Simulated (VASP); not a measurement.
# Cs: local potentials

Cs, Im-3m (no. 229), 1 atom in the cell. PBE, local potentials; PAW potentials Cs_sv (PBE set).

## Input

INCAR.step1:
```
PREC = Accurate ; ENCUT = 750
EDIFF = 1E-6 ; ISMEAR = 0
SIGMA = 0.05 ; LASPH = T
LREAL = F ; ALGO = Normal
NELM = 120 ; LWAVE = T
LCHARG = F ; NBANDS = 10
KPAR = 2 ; GGA = PE
LVHAR = T
```

INCAR.step2, as INCAR.step1 but for:
```
- LWAVE = T
- LVHAR = T
+ ISTART = 1
+ LWAVE = F
+ LVTOT = T
```

KPOINTS:
```
Automatic mesh
0
Gamma
  9 9 9
  0 0 0
```

POSCAR:
```
Cs
1.0
   -3.1284650614      3.1284650614      3.1284650614
    3.1284650614     -3.1284650614      3.1284650614
    3.1284650614      3.1284650614     -3.1284650614
Cs
1
Direct
    0.0000000000      0.0000000000      0.0000000000
```

Commands (each step's output is kept before the next begins):
```
cat potpaw_PBE.64/Cs_sv/POTCAR > POTCAR
cp INCAR.step1 INCAR
mpirun -np 2 vasp_std > vasp.out
cp INCAR.step2 INCAR
mpirun -np 2 vasp_std > vasp.out
```

## Result

- Top filled level over the potential at the emptiest point (eV): -2.35
- Mean exchange-correlation potential (eV): -5.25
- Exchange-correlation potential at the emptiest point (eV): -3.87

Limits: the top filled level is the valence top on the mesh where the run has a gap and the Fermi level where it has none, and both move with the k mesh.

VASP 6.6.1 took 43 s on 2 cores (AMD EPYC 7R43 (Zen 3)), a shared host.
